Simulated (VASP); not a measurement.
# CuI (P4/nmm) in VASP: notebook

The runs below take CuI through single point, with PBE.

Program: VASP 6.6.1. These are calculated values, not measurements. Logs are shortened: lines on timing, memory, paths and dates and some standing lists are left out, and cuts for length are marked.

## 1. The crystal as given

It takes space group P4/nmm (No. 129, tetragonal). The conventional cell has a = 4.090 Å, b = 4.090 Å, c = 6.551 Å, α = 90.00°, β = 90.00°, γ = 90.00°. I (site symmetry 4mm) is surrounded by 4 Cu at 2.65 Å. Cu (site symmetry -4m2) has 4 I at 2.65 Å and 4 Cu at 2.89 Å as nearest neighbours.

Measurements of this composition are mostly on another form, of space group No. 216.

## 2. Single point, PBE

INCAR reads:

```
SYSTEM = CuI
PREC     = Accurate       ! precision mode
ENCUT    = 280            ! plane-wave cutoff, eV
EDIFF    = 1E-6           ! SCF threshold, eV
ISMEAR   = 0              ! smearing method
SIGMA    = 0.05           ! smearing width, eV
LREAL    = .False.        ! projectors in reciprocal space
LASPH    = .True.         ! aspherical terms in the spheres
NELM     = 100            ! most SCF steps
ALGO     = Normal         ! electronic algorithm
ISIF     = 2              ! what is computed and relaxed
LWAVE    = .False.        ! write WAVECAR
LCHARG   = .False.        ! write CHGCAR
GGA      = PE             ! functional
NBANDS   = 26             ! bands
ADDGRID  = .False.
```

KPOINTS reads:

```
Automatic mesh
0
Gamma
  5 5 3
  0 0 0
```

POSCAR reads:

```
CuI
1.0
    4.0901961900      0.0000000000      0.0000000000
    0.0000000000      4.0901961900      0.0000000000
    0.0000000000      0.0000000000      6.5514580400
I Cu
2 2
Direct
    0.0121840000      0.4757450000      0.7465020000
    0.5096310000     -0.0232460000      0.2621510000
    0.0134950000     -0.0089700000     -0.0003610000
    0.4915550000      0.5177940000      0.0062190000
```

Potentials or basis: VASP PAW PBE potentials, release 64 (I, Cu).

Command:

```
> cat potpaw_PBE.64/I/POTCAR potpaw_PBE.64/Cu/POTCAR > POTCAR
> mpirun -np 1 vasp_std > vasp.out
```

OUTCAR:

```text
SYSTEM = CuI
   PREC = Accurate
   ENCUT = 280
   EDIFF = 1E-6
   ISMEAR = 0
   LREAL = .False.
   LASPH = .True.
   NELM = 100
   ISIF = 2
   GGA = PE

 Found     38 irreducible k-points:

 Following reciprocal coordinates:
            Coordinates               Weight
  0.000000  0.000000  0.000000      1.000000
  0.200000  0.000000  0.000000      2.000000
  0.000000  0.200000  0.000000      2.000000
  0.400000  0.000000  0.000000      2.000000
  0.000000  0.400000  0.000000      2.000000
  0.200000  0.200000  0.000000      2.000000
   k-points           NKPTS =     38   k-points in BZ     NKDIM =     38   number of bands    NBANDS=     26
   number of dos      NEDOS =    301   number of ions     NIONS =      4
   total plane-waves  NPLWV =  20736
   dimension x,y,z NGX =    24 NGY =   24 NGZ =   36
   dimension x,y,z NGXF=    48 NGYF=   48 NGZF=   72
   ions per type =               2   2
   NGX,Y,Z   is equivalent  to a cutoff of   9.75,  9.75,  9.14 a.u.
   NGXF,Y,Z  is equivalent  to a cutoff of  19.51, 19.51, 18.27 a.u.
 SYSTEM =  CuI
   PREC   = accura    normal or accurate (medium, high low for compatibility)
   ISTART =      0    job   : 0-new  1-cont  2-samecut
   ICHARG =      2    charge: 1-file 2-atom 10-const
   ISPIN  =      1    spin polarized calculation?
   LNONCOLLINEAR =      F non collinear calculations
   LSORBIT =      F    spin-orbit coupling
   LASPH  =      T    aspherical Exc in radial PAW
   ENCUT  =  280.0 eV  20.58 Ry    4.54 a.u.   5.58  5.58  8.94*2*pi/ulx,y,z
   NELM   =    100;   NELMIN=  2; NELMDL= -5     # of ELM steps
   EDIFF  = 0.1E-05   stopping-criterion for ELM
   LREAL  =      F    real-space projection
   EDIFFG = 0.1E-04   stopping-criterion for IOM
   NSW    =      0    number of steps for IOM
   IBRION =     -1    ionic relax: 0-MD 1-quasi-New 2-CG
   NFREE  =      0    steps in history (QN), initial steepest desc. (CG)
   ISIF   =      2    stress and relaxation
   ISYM   =      2    0-nonsym 1-usesym 2-fastsym
   POTIM  = 0.5000    time-step for ionic-motion
   TEBEG  =    0.0;   TEEND  =   0.0 temperature during run
   PSTRESS=    0.0 pullay stress
   NELECT =      36.0000    total number of electrons
   NUPDOWN=      -1.0000    fix difference up-down
   EMIN   =  10.00;   EMAX   =-10.00  energy-range for DOS
   EFERMI =   0.00;   METHOD = LEGACY
   ISMEAR =     0;   SIGMA  =   0.05  broadening in eV -4-tet -1-fermi 0-gaus
   EFERMI_NEDOS =   21; number of points for ismear=-14 and -15
   IALGO  =     38    algorithm
   IMIX   =      4    mixing-type and parameters
     AMIX     =   0.40;   BMIX     =  1.00
     AMIX_MAG =   1.60;   BMIX_MAG =  1.00
  volume/ion in A,a.u.               =      27.40       184.91
  Fermi-wavevector in a.u.,A,eV,Ry     =   1.129536  2.134514 17.359028  1.275853
  Thomas-Fermi vector in A             =   2.266230
   LORBIT       =      0    0 simple, 1 ext, 2 COOP (PROOUT), +10 PAW based schemes
   GGA     = PE    functional components
   LHFCALC =     F    Hartree Fock is set to
   AEXX    =    0.0000 exact exchange contribution
   IVDW    =     0    specifies the selected vdW correction
   LEPSILON=     F    determine dielectric tensor
   LRPA    =     F    only Hartree local field effects (RPA)
 non-spin polarized calculation
 Gauss-broadening in eV      SIGMA  =   0.05
  energy-cutoff  :      280.00
  volume of cell :      109.60
 maximum number of plane-waves:      1182
 NGX is ok and might be reduce to    24
   NGX = 11   NGY = 11   NGZ = 17

 number of electron      35.9999948 magnetization

 Free energy of the ion-electron system (eV)
  ---------------------------------------------------
  ext. energy  EPLUGINS =         0.00000000
  ---------------------------------------------------
  free energy    TOTEN  =       -11.01074534 eV

  energy without entropy =      -11.01074534  energy(sigma->0) =      -11.01074534

 E-fermi :   4.6010     XC(G=0):  -8.9773

 val. band max:        4.3915557783   @ k =   0.0000   0.0000   0.0000
 cond. band min:       6.0628726156   @ k =   0.0000   0.0000   0.0000
 fundamental gap:      1.6713168374
 Fermi energy:         4.6009541948

 k-point     1 :       0.0000    0.0000    0.0000
  band No.  band energies     occupation
      1      -9.4795      2.00000
      2      -8.7956      2.00000
      3      -1.3628      2.00000
      4       0.6226      2.00000
      5       0.8366      2.00000
      6       0.8837      2.00000
[... 18 lines left out ...]
     25      12.8241      0.00000
     26      13.1440      0.00000

 k-point     2 :       0.2000    0.0000    0.0000
  band No.  band energies     occupation
      1      -9.3376      2.00000
      2      -8.7656      2.00000
      3      -1.1197      2.00000
      4       0.3738      2.00000
      5       0.4278      2.00000
      6       0.7481      2.00000
[... 18 lines left out ...]
     25      12.1421      0.00000
     26      12.8480      0.00000

 k-point     3 :       0.0000    0.2000    0.0000
  band No.  band energies     occupation
      1      -9.3364      2.00000
      2      -8.7643      2.00000
      3      -1.1188      2.00000
      4       0.3236      2.00000
      5       0.3942      2.00000
      6       0.7458      2.00000
[... 18 lines left out ...]
     25      12.1379      0.00000
     26      12.8153      0.00000

 k-point     4 :       0.4000    0.0000    0.0000
  band No.  band energies     occupation
      1      -9.0213      2.00000
      2      -8.7866      2.00000
      3      -0.7156      2.00000
      4      -0.5284      2.00000
      5      -0.0335      2.00000
      6       0.4925      2.00000
[... 18 lines left out ...]
     25      11.2489      0.00000
     26      11.4908      0.00000

 k-point     5 :       0.0000    0.4000    0.0000
  band No.  band energies     occupation
      1      -9.0175      2.00000
      2      -8.7834      2.00000
      3      -0.7494      2.00000
      4      -0.5679      2.00000
      5      -0.0274      2.00000
      6       0.5260      2.00000
[... 18 lines left out ...]
     25      11.2531      0.00000
     26      11.4238      0.00000

 k-point     6 :       0.2000    0.2000    0.0000
  band No.  band energies     occupation
      1      -9.2024      2.00000
      2      -8.7249      2.00000
      3      -0.9015      2.00000
      4       0.1635      2.00000
      5       0.1926      2.00000
      6       0.6401      2.00000
[... 18 lines left out ...]
     25      11.0955      0.00000
     26      12.0557      0.00000

 [... further k-points ...]

------------------------ aborting loop because EDIFF is reached ----------------------------------------

  FORCE on cell =-STRESS in cart. coord.  units (eV):
  Direction    XX          YY          ZZ          XY          YZ          ZX
  --------------------------------------------------------------------------------------
  -------------------------------------------------------------------------------------
  Total       -0.4703489      0.0870110      0.0213277      0.0114840      0.4680782      0.4103019
  in kB       -6.8755028      1.2719164      0.3117660      0.1678723      6.8423098      5.9977429
  external PRESSURE =      -1.7639401 kB  Pullay stress =       0.0000000 kB

 VOLUME and BASIS-vectors are now :
 -----------------------------------------------------------------------------
  energy-cutoff  :      280.00
  volume of cell :      109.60
      direct lattice vectors                 reciprocal lattice vectors
     4.090196190  0.000000000  0.000000000     0.244487050  0.000000000  0.000000000
     0.000000000  4.090196190  0.000000000     0.000000000  0.244487050  0.000000000
     0.000000000  0.000000000  6.551458040     0.000000000  0.000000000  0.152637778

 POSITION                                       TOTAL-FORCE (eV/Angst)
 -----------------------------------------------------------------------------------
      0.04983      1.94589      4.89068        -0.163498      0.048055     -0.206153
      2.08449      3.99512      1.71747         0.089087      0.333172      0.247391
      0.05520      4.05351      6.54909        -0.048288     -0.082352      0.110008
      2.01056      2.11788      0.04074         0.122699     -0.298875     -0.151247
 -----------------------------------------------------------------------------------
    total drift:                                0.001265      0.000042     -0.001767

  FREE ENERGIE OF THE ION-ELECTRON SYSTEM (eV)
  ---------------------------------------------------
  free  energy   TOTEN  =       -11.0107453369 eV

  energy  without entropy=      -11.0107453369  energy(sigma->0) =      -11.01074534
```

It took 25 s on 1 thread of AMD EPYC 9R45 (Zen 5), shared host; peak memory 0.14 GiB.

The run converged, but a check on its numbers failed (symmetry, net force, bounds or a known fault of this set-up), so they aren't taken as properties of the crystal.

Caveat: the cutoff lies under the usual one of these potentials, so the numbers hold a large basis-set error; spin-orbit coupling is left out, which moves the levels of the heavy elements.

## 3. Single point, PBE

INCAR: that of step 2 with these lines changed.

```diff
@@ -2,3 +2,3 @@
 PREC     = Accurate       ! precision mode
-ENCUT    = 280            ! plane-wave cutoff, eV
+ENCUT    = 900            ! plane-wave cutoff, eV
 EDIFF    = 1E-6           ! SCF threshold, eV
```

KPOINTS reads:

```
Automatic mesh
0
Gamma
  3 3 2
  0 0 0
```

POSCAR reads:

```
CuI
1.0
    4.0901961900      0.0000000000      0.0000000000
    0.0000000000      4.0901961900      0.0000000000
    0.0000000000      0.0000000000      6.5514580400
I Cu
2 2
Direct
    0.0000000000      0.5000000000      0.7430343600
    0.5000000000      0.0000000000      0.2569656400
    0.0000000000      0.0000000000      0.0000000000
    0.5000000000      0.5000000000      0.0000000000
```

Potentials or basis: VASP PAW PBE potentials, release 64 (I, Cu).

Command:

```
> cat potpaw_PBE.64/I/POTCAR potpaw_PBE.64/Cu/POTCAR > POTCAR
> mpirun -np 1 vasp_std > vasp.out
```

Wall time 26 s (1 thread of AMD EPYC 9R45 (Zen 5), shared host); peak memory 0.29 GiB.

These settings aren't checked as converged: the numbers below hold their error.

What came out:

```yaml
Free_energy: -10.9385 eV
Pressure: 1.9 GPa
Largest_force: 0.200 eV/Å
Band_gap_on_the_k_mesh: 1.62 eV, direct
```

Caveat: the k mesh is coarse (spacing up to 0.51 Å⁻¹), so the values aren't converged; spin-orbit coupling is left out, which moves the levels of the heavy elements; this functional lacks dispersion, which binds the layers, so the pressure and a relaxed spacing across them are unreliable.

## 4. Single point, PBE

INCAR is that of step 3.

KPOINTS is that of step 3.

POSCAR reads:

```
CuI
1.0
    4.0901961900      0.0000000000      0.0000000000
    0.0000000000      4.0901961900      0.0000000000
    0.0000000000      0.0000000000      6.5514580400
I Cu
2 2
Direct
    0.0121840000      0.4757450000      0.7465020000
    0.5096310000     -0.0232460000      0.2621510000
    0.0134950000     -0.0089700000     -0.0003610000
    0.4915550000      0.5177940000      0.0062190000
```

Command:

```
> cat potpaw_PBE.64/I/POTCAR potpaw_PBE.64/Cu/POTCAR > POTCAR
> mpirun -np 1 vasp_std > vasp.out
```

Wall time 35 s (1 thread of AMD EPYC 9R45 (Zen 5), shared host); peak memory 0.3 GiB.

These settings aren't checked as converged: the numbers below hold their error.

What came out:

```yaml
Free_energy: -10.9088 eV
Pressure: 1.9 GPa
Largest_force: 0.430 eV/Å
Band_gap_on_the_k_mesh: 1.67 eV, direct
```

Caveat: the k mesh is coarse (spacing up to 0.51 Å⁻¹), so the values aren't converged; spin-orbit coupling is left out, which moves the levels of the heavy elements.

## 5. Single point, PBE

INCAR: that of step 4 with these lines changed.

```diff
@@ -2,3 +2,3 @@
 PREC     = Accurate       ! precision mode
-ENCUT    = 900            ! plane-wave cutoff, eV
+ENCUT    = 400            ! plane-wave cutoff, eV
 EDIFF    = 1E-6           ! SCF threshold, eV
```

KPOINTS reads:

```
Automatic mesh
0
Gamma
  5 5 3
  0 0 0
```

POSCAR reads:

```
CuI
1.0
    4.0901961900      0.0000000000      0.0000000000
    0.0000000000      4.0901961900      0.0000000000
    0.0000000000      0.0000000000      6.5514580400
I Cu
2 2
Direct
    0.0000000000      0.5000000000      0.7430343600
    0.5000000000      0.0000000000      0.2569656400
    0.0000000000      0.0000000000      0.0000000000
    0.5000000000      0.5000000000      0.0000000000
```

Potentials or basis: VASP PAW PBE potentials, release 64 (I, Cu).

Command:

```
> cat potpaw_PBE.64/I/POTCAR potpaw_PBE.64/Cu/POTCAR > POTCAR
> mpirun -np 1 vasp_std > vasp.out
```

OUTCAR:

```text
SYSTEM = CuI
   PREC = Accurate
   ENCUT = 400
   EDIFF = 1E-6
   ISMEAR = 0
   LREAL = .False.
   LASPH = .True.
   NELM = 100
   ISIF = 2
   GGA = PE

 Found     12 irreducible k-points:

 Following reciprocal coordinates:
            Coordinates               Weight
  0.000000  0.000000  0.000000      1.000000
  0.200000  0.000000  0.000000      4.000000
  0.400000  0.000000  0.000000      4.000000
  0.200000  0.200000  0.000000      4.000000
  0.400000  0.200000  0.000000      8.000000
  0.400000  0.400000  0.000000      4.000000
   k-points           NKPTS =     12   k-points in BZ     NKDIM =     12   number of bands    NBANDS=     26
   number of dos      NEDOS =    301   number of ions     NIONS =      4
   total plane-waves  NPLWV =  37632
   dimension x,y,z NGX =    28 NGY =   28 NGZ =   48
   dimension x,y,z NGXF=    56 NGYF=   56 NGZF=   96
   ions per type =               2   2
   NGX,Y,Z   is equivalent  to a cutoff of  11.38, 11.38, 12.18 a.u.
   NGXF,Y,Z  is equivalent  to a cutoff of  22.76, 22.76, 24.36 a.u.
 SYSTEM =  CuI
   PREC   = accura    normal or accurate (medium, high low for compatibility)
   ISTART =      0    job   : 0-new  1-cont  2-samecut
   ICHARG =      2    charge: 1-file 2-atom 10-const
   ISPIN  =      1    spin polarized calculation?
   LNONCOLLINEAR =      F non collinear calculations
[... 58 lines left out ...]
 fundamental gap:      1.6194261905
 Fermi energy:         4.6727062415

 k-point     1 :       0.0000    0.0000    0.0000
  band No.  band energies     occupation
      1      -9.4806      2.00000
      2      -8.7971      2.00000
      3      -1.3549      2.00000
      4       0.6608      2.00000
      5       0.8582      2.00000
      6       0.8582      2.00000
[... 163 lines left out ...]
     25      13.5291      0.00000
     26      13.7128      0.00000

 [... further k-points ...]

------------------------ aborting loop because EDIFF is reached ----------------------------------------

  FORCE on cell =-STRESS in cart. coord.  units (eV):
  Direction    XX          YY          ZZ          XY          YZ          ZX
  --------------------------------------------------------------------------------------
  -------------------------------------------------------------------------------------
  Total        0.8253938      0.8253938      0.9872920      0.0000000      0.0000000      0.0000000
  in kB       12.0655056     12.0655056     14.4321147      0.0000000      0.0000000      0.0000000
  external PRESSURE =      12.8543753 kB  Pullay stress =       0.0000000 kB

 VOLUME and BASIS-vectors are now :
 -----------------------------------------------------------------------------
  energy-cutoff  :      400.00
  volume of cell :      109.60
      direct lattice vectors                 reciprocal lattice vectors
     4.090196190  0.000000000  0.000000000     0.244487050  0.000000000  0.000000000
     0.000000000  4.090196190  0.000000000     0.000000000  0.244487050  0.000000000
     0.000000000  0.000000000  6.551458040     0.000000000  0.000000000  0.152637778

 POSITION                                       TOTAL-FORCE (eV/Angst)
 -----------------------------------------------------------------------------------
      0.00000      2.04510      4.86796         0.000000      0.000000     -0.158911
      2.04510      0.00000      1.68350         0.000000      0.000000      0.158911
      0.00000      0.00000      0.00000         0.000000     -0.000000     -0.000000
      2.04510      2.04510      0.00000        -0.000000      0.000000     -0.000000
 -----------------------------------------------------------------------------------
    total drift:                                0.000000      0.000000     -0.000000

  FREE ENERGIE OF THE ION-ELECTRON SYSTEM (eV)
  ---------------------------------------------------
  free  energy   TOTEN  =       -11.0763082728 eV

  energy  without entropy=      -11.0763082728  energy(sigma->0) =      -11.07630827
```

Run time: 17 s. Hardware: 1 thread of AMD EPYC 9R45 (Zen 5), shared host; peak memory 0.15 GiB.

These settings aren't checked as converged: the numbers below hold their error.

What came out:

```yaml
Free_energy: -11.0763 eV
Pressure: 1.3 GPa
Largest_force: 0.159 eV/Å
Band_gap_on_the_k_mesh: 1.62 eV, direct
```

Caveat: spin-orbit coupling is left out, which moves the levels of the heavy elements; this functional lacks dispersion, which binds the layers, so the pressure and a relaxed spacing across them are unreliable.

## 6. The reference run

An earlier run on the cell as given: functional PBE; potentials or basis VASP PAW PBE potentials, release 64 (I, Cu); cutoff 520 eV; k mesh 7 × 7 × 4; occupations fermi-dirac, width 0.05 eV; no spin polarisation.

- Pressure: 1.4 GPa
- Largest force: 0.154 eV/Å
- Band gap on the k mesh: 1.62 eV, direct
